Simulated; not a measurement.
# AlFe3: the effect of target pressure

AlFe3:

```
Fe Al
1.0
     0.00000    2.88714    2.88714
     2.88714    0.00000    2.88714
     2.88714    2.88714    0.00000
Fe Al
3 1
Direct
  0.75000 0.75000 0.75000
  0.25000 0.25000 0.25000
  0.50000 0.50000 0.50000
  0.00000 0.00000 0.00000
```

The cell comes from a database or a generator and needn't be the stable form of this composition.

Alike in all runs:

* Program: an electronic-structure code
* Task: relaxation of cell and atoms
* Functional: PBEsol
* Potentials or basis: built-in PAW
* Cutoff: 420 eV (not typed: the program's choice for these potentials)
* k mesh: 8 × 8 × 8
* Occupations: fermi-dirac, width 0.05 eV
* Spin: collinear spin, ferromagnetic start
* Starting moments: [3.0, 3.0, 3.0, 0.0] μB

Each run relaxes the cell or the atoms first.

```tsv
target pressure	relaxed volume (Å³/atom)	moment (μB)
0 GPa	11.33	5.72
2 GPa	11.20	5.59
5 GPa	11.02	5.40
10 GPa	?	?
20 GPa	10.15	3.16
30 GPa	9.84	3.02
```

Task: What does the run with target pressure 10 GPa give?

Result: Relaxed volume 10.76 Å³/atom; moment 5.19 μB.

Worked out: In Murnaghan's law V^(-B') rises as a straight line in P. The other rows fit best with B' = 5.4, V0 = 11.35 Å³/atom and B0 = 137 GPa, which gives 10.67 Å³/atom at 10 GPa, against the run's 10.76. A parabola through the other rows of the moment, of slope -0.128 μB per GPa there, gives 4.36 μB, against the run's 5.19.

Caveats: the plane-wave basis is chosen anew once the cell has moved, so the energies of steps on either side of that aren't comparable; the PAW data sets come from PBE, with cores solved anew for the run's functional, which leaves a small shift of forces and pressure; the volume moved by over 15 % (some runs).

Cost: 6 timed runs behind this (PBEsol cell relaxation; inputs of 4 atoms) needed 54 s to 1.7 min of wall time each (median 80 s), on one thread of Intel Xeon at 2.3 GHz. Launch command: `dft run input.yaml --threads 1 --pin off --max-ram 3584MiB --backend cpu --events-out ev --progress --plain --runs-dir out`. The hosts were shared with other jobs. The program was a development build.
